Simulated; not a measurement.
SiO₂ (P3_121), a vibration from a frozen displacement

All numbers below come from DFT PBE, scalar-relativistic, plane waves, PAW. The runs took a 420 eV cutoff, a Γ-centred 6×6×4 mesh and Gaussian smearing (0.05 eV). No spin polarisation. Energies are free energies at this smearing, counted from the undisturbed cell; pressure is positive in compression.

The starting cell (relaxed at this level):

```
Si O
1.0
     5.02014    0.00000    0.00000
    -2.51007    4.34757    0.00000
     0.00000    0.00000    5.50896
Si O
3 6
Cartesian
  2.3922 0.0000 1.8363
  -1.1961 2.0717 3.6726
  1.3140 2.2759 0.0000
  1.4386 1.1120 1.1318
  3.3378 0.6899 2.9681
  2.7538 2.5457 4.8044
  0.2437 1.8019 4.3772
  -1.0714 3.2356 2.5409
  0.8277 3.6577 0.7046
```

Every Si atom is moved by x along the Cartesian unit vector (0.707, 0.707, 0.000); the cell and all other atoms stay fixed. The cell's volume is 120.24 Å³; the moved atoms weigh 84.255 u together and the others 95.994 u.

| x (Å) | ΔE (meV/cell) | total force on the moved atoms along the move (eV/Å) | pressure (GPa) |
| --- | --- | --- | --- |
| -0.5000 | 17172.42 | 84.0661 | 48.9932 |
| -0.3750 | 8653.94 | 53.5014 | 26.7159 |
| -0.2500 | 3483.45 | 30.3920 | 11.4156 |
| -0.1250 | 803.95 | 13.3044 | 2.7540 |
| 0.0000 | 0.00 | 0.0000 | 0.0332 |
| 0.1250 | 733.97 | -11.5968 | 2.5272 |
| 0.2500 | 2883.13 | -22.7710 | 9.5862 |
| 0.3750 | 6419.65 | -33.7375 | 20.4780 |
| 0.4375 | 8691.73 | -38.9111 | 27.0503 |
| 0.5000 | 11274.10 | -43.6293 | 34.1539 |

Task: What frequency belongs to this motion?

Result: The force constant is k = −dF/dx = 99.604 eV/Å², from the parabola through x = -0.1250, 0 and 0.1250. In every cell the moved atoms swing against the rest, so the mass is μ = m₁m₂/(m₁ + m₂) = 44.871 u, and ν̃ = 521.5 cm⁻¹ × √(|k|/μ) = 777 cm⁻¹. The pattern needn't be a normal mode: ν̃² is then a weighted mean of the squared nonzero frequencies at the zone centre of this cell, taken without macroscopic field, so it lies between the lowest and the highest of them.

Task: How far does the harmonic law reach?

Result: At x = -0.500 Å, kx²/2 = 12450.56 meV against the computed 17172.42 meV (+37.9 %): the well stiffens in this direction at large amplitude.

Time and hardware: 10 of the runs behind this (PBE single point; inputs of 9 atoms) took 5.9 to 10 s of wall time each (median 7.4 s), on 2 threads of Intel Xeon 6975P-C (Granite Rapids) or Intel Xeon at 2.5 GHz (Skylake/Cascade Lake). Launch command: `dft run input.yaml --threads 2 --pin off --max-ram 5120MiB --backend cpu --events-out ev --progress --plain --runs-dir out`. The hosts were shared, so the times are rough. The program was a development build.
